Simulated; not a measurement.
A relaxation computed with an electronic-structure code, from input to last step.

```yaml
crystal:
  lattice:
    - [2.193920482, 2.193920482, 0.0]
    - [-2.193920482, 2.193920482, 0.0]
    - [0.0, 0.0, 4.7186520106]
  atoms:
    - { symbol: Zr, position: [0.5, 0.5, 0.0] }
    - { symbol: Zr, position: [0.0, 0.0, 0.5] }
    - { symbol: "N", position: [0.0, 0.0, 0.0] }
    - { symbol: "N", position: [0.5, 0.5, 0.5] }
basis:
  ecutwfc: 420
kpoints:
  mp_grid: { grid: [14, 14, 10] }
hamiltonian:
  xc: pbe
scf:
  occupations: { method: gaussian, width: 0.1 }
output:
  forces: true
  stress: true
  eigenvalues: true
  write_density: true
  write_potential: true
  elf: true
  volumetric_format: npy
relax:
  adjacent_minimum: "off"
  f_tol: 0.008
  max_steps: 40
  cell: { stress_tol: 0.015, fix: [a, b, gamma] }
```

```bash
dft run input.yaml --threads 1 --pin off --max-ram 1331MiB --backend cpu --events-out ev --progress --plain --runs-dir out
```

These are results of an electronic-structure code, DFT PBE, scalar-relativistic, plane waves, PAW, not measurements.

Of 7 frames 6 are shown, positions in Å and forces in eV/Å; the SCF threshold varies from step to step. Steps run on the plane waves of an earlier cell, with a Pulay correction in the pressure. The basis is chosen afresh for the last frame, the zero of the energies, and at times for earlier ones too; energy and pressure step there, also at an unchanged geometry.

```xyz
4
Lattice="2.1939 2.1939 0.0000 -2.1939 2.1939 0.0000 0.0000 0.0000 4.7187" Properties=species:S:1:pos:R:3:forces:R:3 pbc="T T T" step=1 free_energy_over_end_meV_per_atom=0.68 pressure_GPa=22.25
Zr    0.0000    2.1939    0.0000    0.0000    0.0000    0.0000
Zr    0.0000    0.0000    2.3593    0.0000    0.0000    0.0000
N     0.0000    0.0000    0.0000    0.0000    0.0000    0.0000
N     0.0000    2.1939    2.3593    0.0000    0.0000    0.0000
4
Lattice="2.1939 2.1939 0.0000 -2.1939 2.1939 0.0000 0.0000 0.0000 4.6822" Properties=species:S:1:pos:R:3:forces:R:3 pbc="T T T" step=2 free_energy_over_end_meV_per_atom=-0.17 pressure_GPa=24.24
Zr    0.0000    2.1939    0.0000    0.0000    0.0000    0.0000
Zr    0.0000    0.0000    2.3411    0.0000    0.0000    0.0000
N     0.0000    0.0000    0.0000    0.0000    0.0000    0.0000
N     0.0000    2.1939    2.3411    0.0000    0.0000    0.0000
4
Lattice="2.1939 2.1939 0.0000 -2.1939 2.1939 0.0000 0.0000 0.0000 4.6895" Properties=species:S:1:pos:R:3:forces:R:3 pbc="T T T" step=3 free_energy_over_end_meV_per_atom=-0.17 pressure_GPa=23.83
Zr    0.0000    2.1939    0.0000    0.0000    0.0000    0.0000
Zr    0.0000    0.0000    2.3448    0.0000    0.0000    0.0000
N     0.0000    0.0000    0.0000    0.0000    0.0000    0.0000
N     0.0000    2.1939    2.3448    0.0000    0.0000    0.0000
4
Lattice="2.1939 2.1939 0.0000 -2.1939 2.1939 0.0000 0.0000 0.0000 4.6893" Properties=species:S:1:pos:R:3:forces:R:3 pbc="T T T" step=4 free_energy_over_end_meV_per_atom=-0.17 pressure_GPa=23.84
Zr    0.0000    2.1939    0.0000    0.0000    0.0000    0.0000
Zr    0.0000    0.0000    2.3446    0.0000    0.0000    0.0000
N     0.0000    0.0000    0.0000    0.0000    0.0000    0.0000
N     0.0000    2.1939    2.3446    0.0000    0.0000    0.0000
4
Lattice="2.1939 2.1939 0.0000 -2.1939 2.1939 0.0000 0.0000 0.0000 4.6893" Properties=species:S:1:pos:R:3:forces:R:3 pbc="T T T" step=5 free_energy_over_end_meV_per_atom=0.00 pressure_GPa=23.82
Zr    0.0000    2.1939    0.0000    0.0000    0.0000    0.0000
Zr    0.0000    0.0000    2.3446    0.0000    0.0000    0.0000
N     0.0000    0.0000    0.0000    0.0000    0.0000    0.0000
N     0.0000    2.1939    2.3446    0.0000    0.0000    0.0000
4
Lattice="2.1939 2.1939 0.0000 -2.1939 2.1939 0.0000 0.0000 0.0000 4.6889" Properties=species:S:1:pos:R:3:forces:R:3 pbc="T T T" step=7 free_energy_over_end_meV_per_atom=0.00 pressure_GPa=23.84
Zr    0.0000    2.1939    0.0000    0.0000    0.0000    0.0000
Zr    0.0000    0.0000    2.3444    0.0000    0.0000    0.0000
N     0.0000    0.0000    0.0000    0.0000    0.0000    0.0000
N     0.0000    2.1939    2.3444    0.0000    0.0000    0.0000
```

Time and hardware: the PBE cell relaxation behind this (4 atoms in its input) took 2.6 min of wall time on one thread (processor not recorded). The program was a development build.
